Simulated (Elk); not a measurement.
# MgS under changes of volume

One of the cells (23.195 Å³/atom); the others are scaled copies at fixed shape and fractional positions:

```
S Mg
1.0
     0.00000    2.85188    2.85188
     2.85188    0.00000    2.85188
     2.85188    2.85188    0.00000
S Mg
1 1
Direct
  0.25000 0.25000 0.25000
  0.00000 0.00000 0.00000
```

The cell comes from a database or a generator and needn't be the stable form of this composition.

```yaml
Program: Elk 11.2.3 (patched build)
Functional: PBE
Potentials_or_basis: APW+lo converged
rgkmax: 10
k_mesh: 8 × 8 × 8
Occupations: fermi-dirac, width 0.05 eV
Spin: no spin polarisation
```

```tsv
volume (Å³/atom)	energy over the lowest point (meV/atom)	gap on the mesh (eV)
21.376	25.84	3.76
21.831	?	?
22.285	5.50	3.55
23.195	0.00	3.35
23.650	1.96	3.26
24.105	6.66	3.17
```

**Question.** What does the run at 21.831 Å³/atom give?

**Answer.** Energy over the lowest point 13.62 meV/atom; gap on the mesh 3.65 eV.

Worked out: A Birch-Murnaghan fit of order 3 (a polynomial in V^(-2/3)) to the other rows has its minimum at 23.12 Å³/atom with B0 = V·E''(V) = 55 GPa and B' = 4.1. It gives 13.61 meV/atom at 21.831 Å³/atom, against the run's 13.62. A straight line through the other rows of the gap, of slope -4.92 eV per unit of ln V (its deformation potential), gives 3.65 eV, against the run's 3.65.

Energies are extrapolated to zero smearing.

Time and hardware: 6 timed runs behind this (PBE equation of state; inputs of 2 atoms) took 39 to 50 s of wall time each (median 43 s), on 4 threads of Intel Xeon 6975P-C (Granite Rapids). Launch command: `OMP_NUM_THREADS=4 elk`. The hosts were shared, so the times are rough.
